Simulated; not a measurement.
# VO2 (P-1): further runs, part 2 of 2

Earlier steps stand in the parts before.

## (3) Single point, revPBE+D3(BJ), collinear spin, ferromagnetic start, 12.46 Å³/atom (volume scaled by 0.96)

input.yaml reads:

```yaml
crystal:
  lattice:
    - [2.8933361638, 0.0, 0.0]
    - [1.1206912327, 7.1731642326, 0.0]
    - [1.2679139347, -0.0014042252, 7.2041943246]
  atoms:
    - { symbol: V, position: [0.332901, 0.818868, 0.481425], spin: 2.0 }
    - { symbol: V, position: [0.826388, 0.518521, 0.819471], spin: 2.0 }
    - { symbol: V, position: [0.173612, 0.481479, 0.180529], spin: 2.0 }
    - { symbol: V, position: [0.667099, 0.181132, 0.518575], spin: 2.0 }
    - { symbol: O, position: [0.214812, 0.63417, 0.94617] }
    - { symbol: O, position: [0.824, 0.946111, 0.366333] }
    - { symbol: O, position: [0.785188, 0.36583, 0.05383] }
    - { symbol: O, position: [0.176, 0.053889, 0.633667] }
    - { symbol: O, position: [0.130016, 0.296224, 0.380501] }
    - { symbol: O, position: [0.518604, 0.621017, 0.293706] }
    - { symbol: O, position: [0.481396, 0.378983, 0.706294] }
    - { symbol: O, position: [0.869984, 0.703776, 0.619499] }
hamiltonian:
  xc: revpbe
  pseudopotentials: { kind: paw }
  dispersion: d3bj
magnetization:
  spin_polarized: true
kpoints:
  mp_grid: { grid: [9, 4, 4] }
scf:
  occupations: { method: fermi_dirac, width: 0.05 }
output:
  forces: true
  stress: true
  eigenvalues: true
```

Potentials or basis: built-in PAW.

On the command line:

```sh
> dft run input.yaml --threads 2 --pin off --max-ram 5120MiB --backend cpu --events-out ev --progress --plain --runs-dir out
```

Wall time 81 s (2 threads of Arm Neoverse V2, shared host); peak memory 1.2 GiB.

The run converged. Its results:

| Quantity | Value |
| --- | --- |
| Free energy | -16223.8590 eV |
| Pressure | -1.8 GPa |
| Largest force | 0.872 eV/Å |
| Band gap on the k mesh | none (metal or under the smearing width) |
| Net moment | 4.00 μB per cell |
| Absolute moment | 4.93 μB per cell |
| Site moments | V +0.81; O -0.03, -0.08, -0.07 μB |

Caveat: the pressure holds a Pulay correction of +0.6 GPa for the finite cutoff; semilocal functionals often make such compounds metallic where correlation or magnetic order opens a gap, which also shifts bond lengths; pairwise dispersion overbinds metals, which lowers pressure and volume; the PAW data sets come from PBE, with cores solved anew for the run's functional, which leaves a small shift of forces and pressure.

## (4) Single point, revPBE+D3(BJ), collinear spin, ferromagnetic start, 12.72 Å³/atom (volume scaled by 0.98)

input.yaml, as its differences from that of step 3:

```diff
@@ -2,5 +2,5 @@
   lattice:
-    - [2.8933361638, 0.0, 0.0]
-    - [1.1206912327, 7.1731642326, 0.0]
-    - [1.2679139347, -0.0014042252, 7.2041943246]
+    - [2.9132908369, 0.0, 0.0]
+    - [1.128420382, 7.222635894, 0.0]
+    - [1.2766584451, -0.0014139099, 7.2538799934]
   atoms:
@@ -32 +32,5 @@
   eigenvalues: true
+  write_density: true
+  write_potential: true
+  elf: true
+  volumetric_format: npy
```

On the command line:

```sh
> dft run input.yaml --threads 2 --pin off --max-ram 5120MiB --backend cpu --events-out ev --progress --plain --runs-dir out
```

Wall time 92 s (2 threads of Arm Neoverse V2, shared host); peak memory 1.2 GiB.

Results (log left out):

| Quantity | Value |
| --- | --- |
| Free energy | -16223.7887 eV |
| Pressure | -5.3 GPa |
| Largest force | 0.698 eV/Å |
| Band gap on the k mesh | none (metal or under the smearing width) |
| Net moment | 4.00 μB per cell |
| Absolute moment | 5.00 μB per cell |
| Site moments | V +0.82; O -0.03, -0.08 μB |

Caveat: the pressure holds a Pulay correction of +0.6 GPa for the finite cutoff; semilocal functionals often make such compounds metallic where correlation or magnetic order opens a gap, which also shifts bond lengths; pairwise dispersion overbinds metals, which lowers pressure and volume; the PAW data sets come from PBE, with cores solved anew for the run's functional, which leaves a small shift of forces and pressure.

## (5) Single point, revPBE+D3(BJ), collinear spin, ferromagnetic start, 12.98 Å³/atom

input.yaml, as its differences from that of step 4:

```diff
@@ -2,5 +2,5 @@
   lattice:
-    - [2.9132908369, 0.0, 0.0]
-    - [1.128420382, 7.222635894, 0.0]
-    - [1.2766584451, -0.0014139099, 7.2538799934]
+    - [2.9329758316, 0.0, 0.0]
+    - [1.1360450753, 7.2714389683, 0.0]
+    - [1.2852847773, -0.0014234636, 7.3028941829]
   atoms:
@@ -32,5 +32 @@
   eigenvalues: true
-  write_density: true
-  write_potential: true
-  elf: true
-  volumetric_format: npy
```

On the command line:

```sh
> dft run input.yaml --threads 2 --pin off --max-ram 5120MiB --backend cpu --events-out ev --progress --plain --runs-dir out
```

Wall time 75 s (2 threads of Arm Neoverse V2, shared host); peak memory 1.2 GiB.

It converged, with:

- Free energy: -16223.6535 eV
- Pressure: -8.5 GPa
- Largest force: 0.572 eV/Å
- Band gap on the k mesh: none (metal or under the smearing width)
- Net moment: 4.00 μB per cell
- Absolute moment: 5.08 μB per cell
- Site moments: V +0.83; O -0.04, -0.09, -0.08 μB

Caveat: the pressure holds a Pulay correction of +0.6 GPa for the finite cutoff; semilocal functionals often make such compounds metallic where correlation or magnetic order opens a gap, which also shifts bond lengths; pairwise dispersion overbinds metals, which lowers pressure and volume; the PAW data sets come from PBE, with cores solved anew for the run's functional, which leaves a small shift of forces and pressure.

## (6) Single point, revPBE+D3(BJ), collinear spin, ferromagnetic start, 13.24 Å³/atom (volume scaled by 1.02)

input.yaml, as its differences from that of step 5:

```diff
@@ -2,5 +2,5 @@
   lattice:
-    - [2.9329758316, 0.0, 0.0]
-    - [1.1360450753, 7.2714389683, 0.0]
-    - [1.2852847773, -0.0014234636, 7.3028941829]
+    - [2.9524000787, 0.0, 0.0]
+    - [1.1435687719, 7.3195955967, 0.0]
+    - [1.2937968451, -0.0014328908, 7.35125913]
   atoms:
```

Potentials or basis: built-in PAW.

On the command line:

```sh
> dft run input.yaml --threads 2 --pin off --max-ram 5120MiB --backend cpu --events-out ev --progress --plain --runs-dir out
```

Run time: 75 s. Hardware: 2 threads of Arm Neoverse V2, shared host; peak memory 1.2 GiB.

Results (log left out):

* Free energy: -16223.4605 eV
* Pressure: -11.3 GPa
* Largest force: 0.720 eV/Å
* Band gap on the k mesh: none (metal or under the smearing width)
* Net moment: 4.00 μB per cell
* Absolute moment: 5.16 μB per cell
* Site moments: V +0.85; O -0.04, -0.09 μB

Caveat: the pressure holds a Pulay correction of +0.6 GPa for the finite cutoff; semilocal functionals often make such compounds metallic where correlation or magnetic order opens a gap, which also shifts bond lengths; pairwise dispersion overbinds metals, which lowers pressure and volume; the PAW data sets come from PBE, with cores solved anew for the run's functional, which leaves a small shift of forces and pressure.

## (7) Single point, revPBE+D3(BJ), collinear spin, ferromagnetic start, 13.50 Å³/atom (volume scaled by 1.04)

input.yaml, as its differences from that of step 6:

```diff
@@ -2,5 +2,5 @@
   lattice:
-    - [2.9524000787, 0.0, 0.0]
-    - [1.1435687719, 7.3195955967, 0.0]
-    - [1.2937968451, -0.0014328908, 7.35125913]
+    - [2.971572045, 0.0, 0.0]
+    - [1.1509947512, 7.36712677, 0.0]
+    - [1.3021983587, -0.0014421955, 7.3989959165]
   atoms:
@@ -32 +32,5 @@
   eigenvalues: true
+  write_density: true
+  write_potential: true
+  elf: true
+  volumetric_format: npy
```

On the command line:

```sh
> dft run input.yaml --threads 2 --pin off --max-ram 5120MiB --backend cpu --events-out ev --progress --plain --runs-dir out
```

Run time: 88 s. Hardware: 2 threads of Arm Neoverse V2, shared host; peak memory 1.2 GiB.

The run converged. Its results:

```yaml
Free_energy: -16223.2159 eV
Pressure: -13.8 GPa
Largest_force: 0.914 eV/Å
Band_gap_on_the_k_mesh: none (metal or under the smearing width)
Net_moment: 4.00 μB per cell
Absolute_moment: 5.25 μB per cell
Site_moments: V +0.86; O -0.05, -0.10, -0.09 μB
```

Caveat: the pressure holds a Pulay correction of +0.6 GPa for the finite cutoff; semilocal functionals often make such compounds metallic where correlation or magnetic order opens a gap, which also shifts bond lengths; pairwise dispersion overbinds metals, which lowers pressure and volume; the PAW data sets come from PBE, with cores solved anew for the run's functional, which leaves a small shift of forces and pressure.

## (8) Single point, revPBE+D3(BJ), collinear spin, ferromagnetic start, 13.76 Å³/atom (volume scaled by 1.06)

input.yaml, as its differences from that of step 7:

```diff
@@ -2,5 +2,5 @@
   lattice:
-    - [2.971572045, 0.0, 0.0]
-    - [1.1509947512, 7.36712677, 0.0]
-    - [1.3021983587, -0.0014421955, 7.3989959165]
+    - [2.9904997658, 0.0, 0.0]
+    - [1.1583261256, 7.4140524095, 0.0]
+    - [1.3104928394, -0.0014513817, 7.4461245497]
   atoms:
@@ -32,5 +32 @@
   eigenvalues: true
-  write_density: true
-  write_potential: true
-  elf: true
-  volumetric_format: npy
```

On the command line:

```sh
> dft run input.yaml --threads 2 --pin off --max-ram 5120MiB --backend cpu --events-out ev --progress --plain --runs-dir out
```

Wall time 79 s (2 threads of Arm Neoverse V2, shared host); peak memory 1.2 GiB.

Results (log left out):

```yaml
Free_energy: -16222.9252 eV
Pressure: -16.0 GPa
Largest_force: 1.111 eV/Å
Band_gap_on_the_k_mesh: none (metal or under the smearing width)
Net_moment: 4.00 μB per cell
Absolute_moment: 5.33 μB per cell
Site_moments: V +0.87; O -0.05, -0.10 μB
```

Caveat: the pressure holds a Pulay correction of +0.6 GPa for the finite cutoff; semilocal functionals often make such compounds metallic where correlation or magnetic order opens a gap, which also shifts bond lengths; pairwise dispersion overbinds metals, which lowers pressure and volume; the PAW data sets come from PBE, with cores solved anew for the run's functional, which leaves a small shift of forces and pressure; forces of over 1 eV/Å show positions far from the minimum, so gaps and moduli don't describe the material at rest.

## (9) Equation of state, revPBE+D3(BJ), collinear spin, ferromagnetic start

Potentials or basis: built-in PAW.

No new run: the results of the series are fitted here.

What came out:

- Equilibrium volume: 12.34 Å³/atom
- Bulk modulus at fixed shape and positions: 187 GPa
- Pressure derivative of the bulk modulus: 4.4

Energy against volume, from the lowest point:
```
volume (Å³/atom)  energy (meV/atom)
          12.200               0.18
          12.460               0.00
          12.719               5.85
          12.979              17.12
          13.239              33.21
          13.498              53.59
          13.758              77.81
```

Caveat: the potentials were made for another functional, which shifts forces and pressure; the cell was scaled at fixed shape and fractional positions, which overstates the stiffness of a crystal with free parameters, most of all of layers and chains.
